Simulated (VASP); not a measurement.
Runs of VASP 6.6.1 on LiTaO3. It takes space group R3c (No. 161, trigonal). Conventional cell: a = 5.154 Å, b = 5.154 Å, c = 13.783 Å, α = 90.00°, β = 90.00°, γ = 120.00°. Ta (site symmetry 3) is surrounded by 6 O at 1.91 to 2.07 Å. Around O (site symmetry 1) lie 2 Ta at 1.91 to 2.07 Å and 1 Li at 2.04 Å. Li (site symmetry 3) is surrounded by 6 O at 2.04 to 2.31 Å. 

| level | potentials or basis | gap on the mesh (eV) | pressure (GPa) | relaxed volume (Å³/atom) |
| --- | --- | --- | --- | --- |
| PBEsol | VASP PAW PBE potentials, release 64 (Ta_pv, O, Li_sv) | 3.71 | 0.0 | 10.51 |
| RPBE | VASP PAW PBE potentials, release 64 (Ta_pv, O, Li_sv) | 3.75 | 0.0 | 11.13 |
| revPBE | VASP PAW PBE potentials, release 64 (Ta_pv, O, Li_sv) | (c) | 0.0 | 11.08 |
| BLYP | VASP PAW PBE potentials, release 64 (Ta_pv, O, Li_sv) | (a) | 0.0 | 11.14 |
| LDA | VASP PAW LDA potentials, release 64 (Ta_pv, O, Li_sv) | 3.74 | 0.0 | (b) |

Alike in all rows: task relaxation of cell and atoms; no spin polarisation; cell relaxed; k mesh 5 × 5 × 5; cutoff (eV) 600; smearing fermi-dirac 0.05 eV.

Question: Fill in the values left out.

Answer: (a) 3.63; (b) 10.17; (c) 3.72.

Caveats: the cutoff is under 1.25 times the usual one of these potentials, so pressure, stress and relaxed cells hold a basis-set (Pulay) error; spin-orbit coupling is left out, which moves the levels of the heavy elements; an odd mesh through Γ misses points on the zone boundary, where band edges often lie; the PAW data sets were made with another functional, which shifts forces and pressure a little (some runs).

A k mesh can miss the band edges, and the runs leave out spin-orbit coupling on Ta.

Runs at the PBE level aren't shown here.

Wall-clock times with 10 atoms in the input: PBEsol cell relaxation, 16 min; LDA cell relaxation, 22 min; BLYP cell relaxation, 26 min; RPBE cell relaxation, 27 min; revPBE cell relaxation, 30 min. They ran on one MPI rank of Intel Xeon 6975P-C (Granite Rapids). Launch command: `mpirun -np 1 vasp_std > vasp.out`. Each time covers all that its run computed. The hosts were shared, so the times are rough.
